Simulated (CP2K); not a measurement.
## TlI in CP2K: convergence with k mesh

Input of the first run (k mesh 2 × 2 × 2); the others differ in this setting and in those tied to it:

File tli_converge.inp:

```
&GLOBAL
  PROJECT tli_converge
  RUN_TYPE ENERGY_FORCE
  PRINT_LEVEL LOW
&END GLOBAL
&FORCE_EVAL
  METHOD QS
  STRESS_TENSOR ANALYTICAL
  &DFT
    BASIS_SET_FILE_NAME BASIS_MOLOPT
    POTENTIAL_FILE_NAME GTH_POTENTIALS
    &MGRID
      CUTOFF 450
      REL_CUTOFF 60
      NGRIDS 5
    &END MGRID
    &QS
      METHOD GPW
      EPS_DEFAULT 1.0E-9
    &END QS
    &KPOINTS
      SCHEME MONKHORST-PACK 2 2 2
      GAMMA_CENTERED T
      SYMMETRY T
      SYMMETRY_BACKEND SPGLIB
    &END KPOINTS
    &SCF
      SCF_GUESS ATOMIC
      EPS_SCF 1.0E-6
      MAX_SCF 100
      ADDED_MOS 10
      CHOLESKY OFF
      EPS_EIGVAL 1.0E-7
      &DIAGONALIZATION ON
        ALGORITHM STANDARD
      &END DIAGONALIZATION
      &MIXING ON
        METHOD BROYDEN_MIXING
        ALPHA 0.4
        BETA 1.5
        NBUFFER 8
      &END MIXING
      &SMEAR ON
        METHOD FERMI_DIRAC
        ELECTRONIC_TEMPERATURE [K] 580.226
      &END SMEAR
    &END SCF
    &XC
      &XC_FUNCTIONAL PBE
      &END XC_FUNCTIONAL
    &END XC
    &PRINT
      &KPOINTS ON
      &END KPOINTS
      &MULLIKEN ON
      &END MULLIKEN
      &MO ON
        ENERGIES T
        OCCUPATION_NUMBERS T
        &EACH
          QS_SCF 0
        &END EACH
        ADD_LAST NUMERIC
      &END MO
    &END PRINT
  &END DFT
  &SUBSYS
    &CELL
      ABC 4.1980000000 4.1980000000 4.1980000000
      ALPHA_BETA_GAMMA 90.0000000000 90.0000000000 90.0000000000
      PERIODIC XYZ
    &END CELL
    &COORD
      SCALED
      Tl  0.0000000000 0.0000000000 0.0000000000
      I   0.5000000000 0.5000000000 0.5000000000
    &END COORD
    &KIND Tl
      BASIS_SET DZVP-MOLOPT-SR-GTH-q13
      POTENTIAL GTH-PBE-q13
    &END KIND
    &KIND I
      BASIS_SET DZVP-MOLOPT-SR-GTH-q7
      POTENTIAL GTH-PBE-q7
    &END KIND
    &PRINT
      &ATOMIC_COORDINATES ON
      &END ATOMIC_COORDINATES
      &CELL ON
      &END CELL
    &END PRINT
  &END SUBSYS
  &PRINT
    &FORCES ON
    &END FORCES
    &STRESS_TENSOR ON
    &END STRESS_TENSOR
  &END PRINT
&END FORCE_EVAL
```

Potentials or basis: GTH_POTENTIALS Tl GTH-PBE-q13, I GTH-PBE-q7; DZVP-MOLOPT-SR-GTH basis.

The run is started by

```bash
$ OMP_NUM_THREADS=1 cp2k.psmp -i tli_converge.inp -o tli_converge.out
```

Hardware: 1 thread of Arm Neoverse V1, on a shared host.

| k mesh | energy less the tightest run, at zero smearing (meV/atom) | pressure (GPa) | gap on the mesh (eV) | SCF cycles | CPU time (s) | peak memory (GiB) |
| --- | --- | --- | --- | --- | --- | --- |
| 2 × 2 × 2 | 346.10 | 5.46 | 1.458 | 14 | 11 | 0.26 |
| 3 × 3 × 3 | 14.24 | 1.54 | 3.128 | 14 | 11 | 0.26 |
| 4 × 4 × 4 | 10.66 | 1.73 | 1.646 | 14 | 12 | 0.27 |
| 5 × 5 × 5 | 1.12 | 1.56 | 2.132 | 14 | 13 | 0.27 |
| 6 × 6 × 6 | 0.60 | 1.57 | 1.589 | 14 | 14 | 0.27 |
| 8 × 8 × 8 | 0.00 | 1.56 | 1.635 | 14 | 18 | 0.27 |

Against the tightest run, the energy stays within 1 meV/atom from 6 × 6 × 6 on; the pressure stays within 0.1 GPa from 5 × 5 × 5 on. Not settled before the last step: the gap on the mesh (to 0.01 eV). Meshes of other sizes hit other points, so gaps and Fermi surfaces needn't settle smoothly. The tightest run that finished is the yardstick and may itself not be fully converged.

Caveat, for the tightest run too: spin-orbit coupling is left out, which as a rule narrows the gap of such compounds by several tenths of an eV; the basis of atomic orbitals isn't converged, which shifts pressures, moduli and gaps.
